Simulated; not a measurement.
InTe: one input, then a changed one

The geometry is COD entry 1537671, unchecked; take it as a test cell.

First run: DFT, PBE, PAW with the program's default frozen-core files, scalar-relativistic.

Command: `dft run input.yaml --threads 1 --pin off --max-ram 2048MiB --backend cpu --events-out ev --progress --plain --runs-dir out` The run took 17 s on 1 thread of Arm Neoverse V1 (shared host), peak memory 0.4 GiB.

```yaml
crystal:
  lattice:
    - [3.61, 0.0, 0.0]
    - [0.0, 3.61, 0.0]
    - [0.0, 0.0, 3.61]
  atoms:
    - { symbol: In, position: [0.0, 0.0, 0.0] }
    - { symbol: Te, position: [0.5, 0.5, 0.5] }
kpoints:
  mp_grid: { grid: [10, 10, 10] }
  band_path:
    path:
      - [0.0, 0.0, 0.0]
      - [0.0, 0.5, 0.0]
      - [0.5, 0.5, 0.0]
      - [0.0, 0.0, 0.0]
      - [0.5, 0.5, 0.5]
      - [0.0, 0.5, 0.0]
      - [0.5, 0.5, 0.5]
      - [0.5, 0.5, 0.0]
    npoints: 14
scf:
  occupations: { method: fermi_dirac, width: 0.05 }
hamiltonian:
  xc: pbe
  pseudopotentials: { kind: paw }
output:
  forces: true
  stress: true
  eigenvalues: true
  efg: { contact_densities: true }
  populations: true
  bader: true
  dos: { projected: true, de: 0.2, e_range: [-14, 8] }
  write_density: true
  write_potential: true
  elf: true
  volumetric_format: npy
```

Result: converged; pressure 14.00 GPa; 7 SCF iterations.

Spin–orbit coupling is left out, though it moves levels of the heavy atoms by tenths of an eV or more.

The input is then changed:

```diff
@@ -8,5 +8,5 @@
     - { symbol: Te, position: [0.5, 0.5, 0.5] }
 kpoints:
-  mp_grid: { grid: [10, 10, 10] }
+  mp_grid: { grid: [10, 10, 10], shift: [0.5, 0.5, 0.5] }
   band_path:
     path:
@@ -22,4 +22,5 @@
 scf:
   occupations: { method: fermi_dirac, width: 0.05 }
+  convergence: { dr2_threshold: 1.0e-06 }
 hamiltonian:
   xc: pbe
@@ -31,9 +32,3 @@
   efg: { contact_densities: true }
   populations: true
-  bader: true
-  dos: { projected: true, de: 0.2, e_range: [-14, 8] }
-  write_density: true
-  write_potential: true
-  elf: true
-  volumetric_format: npy
```

Predict the outcome of the changed run.

It converged; energy at zero smearing +0.9 meV/atom from the first run; pressure 13.72 GPa; 6 SCF iterations.

The results part of its log:

```
SCF 1 converged in 6 iterations: F = -12577.563887 eV  dr2 = 8.97e-8
  greatest PAW one-centre occupation: 0.998 electrons in one spin orbital (limit 2), on the Te atom at site 1 (counted from 0), in its partial waves of l = 2
NSCF: frozen V_eff on 99 k-points
SCF converged after 6 iterations
Free energy (F): -12577.563887 eV
Harris-Foulkes:  -12577.563888 eV  (|F-HF|=1.09e-7)
Internal energy: -12577.548226 eV  (E = F + TS)
E sigma→0 (E₀):  -12577.556057 eV
Entropy (-TS):   -0.015661 eV (-7.831 meV/atom)
Fermi energy:    13.140306 eV
--- Per-component energies (eV) ---
  E_band       = -182.314721
  E_kinetic    = 426.702977
  E_local      = -1887.183619  (includes V_loc(G=0)·N_el)
  E_nonlocal   = 56.752667
  E_hartree    = 1054.108490
  E_xc         = -342.575875
  E_vxc        = -207.263933  (∫ρ·V_xc dr)
  E_paw        = -8815.043518  (= ΣΔE_a)
  E_vpaw       = -679.557653  (= ΣTr[D̂ρ^β])
  E_aug_tail   = -0.000201  (compensation charges beyond the density's cutoff)
  E_ewald      = -3070.309147
  E_smearing   = -0.015661  (= −TS)
  E_closure    = 0.000000  (closes the sum)
  Σ components = -12577.563887   (vs F -12577.563887, Δ=0.00e0)
--- Forces (eV/Å), atoms counted from 1 ---
  atom   1  In     0.00000000     0.00000000     0.00000000
  atom   2  Te     0.00000000    -0.00000000     0.00000000
  max |Σ_I F_I| component: 5.26e-30 eV/Å
--- Stress (GPa, compression-positive) ---
       13.724505      -0.000000       0.000000
        0.000000      13.724505       0.000000
       -0.000000       0.000000      13.724505
  P = ⅓ Tr σ = 13.7245 GPa (137.245 kbar)
--- PAW observables at the nuclei: V_zz in 10²¹ V/m², potentials from the cell's mean, atoms counted from 1 ---
  atom   1  In V_zz =    +0.000000   η = 0.0000   by run symmetry: forbidden
            electrostatic potential = -7943.320140 V   contact ρ = 1133074.745935 e/Å³
  atom   2  Te V_zz =    +0.000000   η = 0.0000   by run symmetry: forbidden
            electrostatic potential = -8653.161250 V   contact ρ = 1468760.082240 e/Å³
--- Band table (eV; the first three rows and the last of 35) ---
  k-point 0: bands = ["-23.8629", "-23.8629", "-23.8499", "-23.8499", "-23.8499", "-1.5621", "-1.5621", "-1.3929", "-1.3905", "-1.3905", "-0.4207", "9.8704", "11.2281", "11.2281", "12.3587", "17.2553", "17.2553", "21.1179", "21.7110"]
  k-point 1: bands = ["-23.8629", "-23.8602", "-23.8506", "-23.8506", "-23.8499", "-1.5597", "-1.5346", "-1.4104", "-1.4055", "-1.3899", "-0.2226", "8.7238", "11.1142", "11.4628", "13.1819", "17.4128", "18.3890", "19.8841", "20.5653"]
  k-point 2: bands = ["-23.8627", "-23.8557", "-23.8517", "-23.8517", "-23.8497", "-1.5559", "-1.4908", "-1.4372", "-1.4295", "-1.3886", "0.1497", "7.2528", "11.4831", "11.9030", "13.8508", "17.7134", "18.0100", "19.1184", "19.8150"]
  k-point 34: bands = ["-23.8573", "-23.8572", "-23.8572", "-23.8407", "-23.8407", "-1.5758", "-1.5657", "-1.5657", "-1.3005", "-1.3005", "3.1124", "9.3224", "9.6826", "9.6826", "10.8258", "12.5297", "12.5297", "13.3509", "29.2246"]
--- Löwdin populations: 2 sites ---
  site symbol       q [e]
     0     In     13.1177
     1     Te     15.7903
  spilling = 0.003175 (of n_electrons = 29.000000)
```
